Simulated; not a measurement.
## ZnH2SO5: field gradients at two levels of theory

Cell: a computed structure from the Materials Project (it need not be an observed phase).

Space group C2/c (No. 15); a = 6.9024, b = 7.7771, c = 7.6221 Å, β = 115.34°.

```
site  Wyckoff  site symmetry       x       y       z
  Zn       4d             -1  0.2500  0.2500  0.5000
   H       8f              1  0.4123  0.0417  0.7960
   S       4e              2  0.5000  0.5944  0.7500
  O9       8f              1  0.4780  0.7044  0.8991
 O13       8f              1  0.8048  0.9828  0.6584
 O17       4e              2  0.5000  0.1158  0.7500
```

One atom of each set is listed; the run and its k-mesh use a cell of 18 atoms with edges of 5.20, 5.20, 7.62 Å.

First run. The numbers come from a DFT calculation (PBE, plane waves and PAW, scalar-relativistic, 420 eV cutoff, Γ-centred 5×5×4 k-points, Fermi–Dirac smearing 0.02 eV).

```csv
site,V_zz (10²¹ V/m²),η
Zn,2.49,0.69
H,2.92,0.06
S,-0.92,0.83
O9,14.42,0.18
O13,14.15,0.30
O17,9.55,0.85
```

Second run. The same atoms and settings, except that the functional is r2SCAN and the cutoff is 500 eV.

Q: Given the first result, estimate the second.

A: 

```
site   V_zz     η  change of V_zz
  Zn   2.55  0.69           +0.06
   H   2.83  0.07           -0.09
   S  -0.95  0.85           -0.03
  O9  14.79  0.17           +0.37
 O13  14.59  0.28           +0.44
 O17   9.90  0.89           +0.35
```

The largest change of V_zz is on O13, from 14.15 to 14.59. In per cent, |V_zz| changes by +3 on Zn, -3 on H, +4 on S, +3 to +4 on O (all sites that start above 0.5).

The lattice is static: at room temperature water may turn and average the couplings of its hydrogen.
For the first run: The largest force is 0.3 eV/Å, so the atoms aren't at the calculated equilibrium and relaxing them would move these values.
For the second run: At this cell the principal stresses reach 5 GPa in size with r2SCAN, which can matter for small gradients. The largest force is 0.5 eV/Å, so the atoms aren't at the calculated equilibrium and relaxing them would move these values. With these PAW files V_zz is typically within 2 to 3 % of all-electron values, but misses above 10 % occur on Zn.

Of two timed runs behind this (inputs of 18 atoms), the shorter took 39 s of wall time and the longer 77 s, on one thread of Arm Neoverse V1. Launch command: `dft run input.yaml --threads 1 --pin off --max-ram 2560MiB --backend cpu --events-out ev --progress --plain --runs-dir out`. The hosts were shared, so the times are rough. The program was a development build.
